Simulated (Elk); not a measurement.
# ZrC: the change of energy less reference with radius times cutoff

Results calculated with Elk 11.2.3 patched, not measured. All-electron APW+lo DFT of a crystal at fixed atoms; convergence with one numerical setting: free energy less that at the reference value of the setting, and other results at the setting.

Structure of every row (space group Fm-3m, No. 225):
```
ZrC
1.0
      0.0000     2.3502     2.3502
      2.3502     0.0000     2.3502
      2.3502     2.3502     0.0000
Zr C
1 1
Direct
  0.50000 0.50000 0.50000
  0.00000 0.00000 0.00000
```

Settings of every row: method all-electron APW+lo; functional PBE; relativity scalar; k mesh 11x11x11; filling fermi-dirac; smearing width 0.0272 eV; density cutoff 16 1/bohr; wave l max 10; potential l max 8; inner l max 3; radial mesh scale 2; empty states per atom 8; loop limit 120; potential tolerance 1e-06 hartree; point nuclei yes; added local orbitals none; energy tolerance 1e-05 hartree; reference radius times cutoff 9.

Atom:
| element | start moment (sign of the seed field) | sphere radius (Å) |
| --- | --- | --- |
| Zr | 0 | 1.3731 |
| C | 0 | 0.9506 |

Limits: convergence sweep.

| row | radius times cutoff | energy less reference (meV/atom) |
| --- | --- | --- |
| 1 | 4.5 | 1359 |
| 2 | 5 | 722 |
| 3 | 5.5 | ? |
| 4 | 7.5 | 13 |
| 5 | 9 | 0 |

Question: what energy less reference should row 3 give?

Worked fit of energy less reference. Measure energy less reference from the row at the highest cutoff, 0 meV/atom, and take the logarithm of what remains: 4.5 → 7.21, 5 → 6.58, 7.5 → 2.56. A straight line through these is ln|rest| = 14.34 − 1.568 × cutoff, so the rest falls by a factor of e every 0.638 ; from 3 rows that is a rough guide, not a law, and the row at the highest cutoff isn't the limit itself. At 5.5  the line gives ln|rest| = 5.716, a rest of 304 meV/atom, and so 0 + 304 = 304 meV/atom.

The calculation gave 367 meV/atom. The fit lies 63 meV/atom (17 % of the value, 4.6 % of the column's range) below it; its largest miss of a shown row is 98 meV/atom.

Timing: 5 timed runs behind this (inputs of 2 atoms) took 46 to 71 s of wall time each (median 47 s), on one thread (processor not recorded).
